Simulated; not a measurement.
# What DFT gives for SrHI

```xyz
6
Lattice="4.3946 0.0000 0.0000 0.0000 4.3946 0.0000 0.0000 0.0000 8.4956" Properties=species:S:1:pos:R:3 pbc="T T T"
Sr    0.0000    2.1973    1.6991
Sr    2.1973    0.0000    6.7964
H     0.0000    0.0000    0.0000
H     2.1973    2.1973    0.0000
I     0.0000    2.1973    5.9469
I     2.1973    0.0000    2.5487
```

Method: PBE, no spin polarisation; PAW, plane waves to 420 eV, 6×6×3 Γ-centred mesh, fermi-dirac occupations (width 0.1 eV), atoms fixed.

**Charges.** Bader charges in e: Sr +1.48, H -0.70, I -0.78. In the mean Sr gives up most and I takes most.
**Forces.** The largest is on Sr1 (and as large on other atoms): 1.74 eV/Å, components (0.00, 0.00, -1.74). It makes 52° with the line to a nearest neighbour, H3 at 2.78 Å.
**Stress.** The pressure is 0.7 GPa (compression positive), so with the atoms held at these fractions the cell would first expand; the forces are large, so a full relaxation may end otherwise. The principal stresses -1.9, 2.0, 2.0 GPa differ, so its shape would change too.
**Electronic structure.** The gap is 2.26 eV, direct at the points sampled. A semilocal functional usually gives too small a gap.
**Formation energy.** -1.00 eV an atom against the elements' usual phases (free molecules for gases, crystals otherwise, with no correction for O₂ or N₂), so it is bound against them; other compounds may still compete. Relaxing would lower it.
**Contacts.** Sr–H at 2.78 Å: least valence density 0.09 e/Å³ and ELF 0.08 there, a closed-shell (ionic or weak) contact. H–H at 3.11 Å: least valence density 0.04 e/Å³ and ELF 0.09 there, a closed-shell (ionic or weak) contact. Sr–I at 3.22 Å: least valence density 0.14 e/Å³ and ELF 0.10 there, a closed-shell (ionic or weak) contact. Both are smooth PAW fields, read partly inside the augmentation spheres.

Origin: a database entry at a rescaled volume. Caveats: no spin-orbit coupling, which can shift this gap by tenths of an eV; atoms or cell far from equilibrium.

Cost: the run behind this (6 atoms in its input) took 24 s on one thread (processor not recorded). The program was a development build.
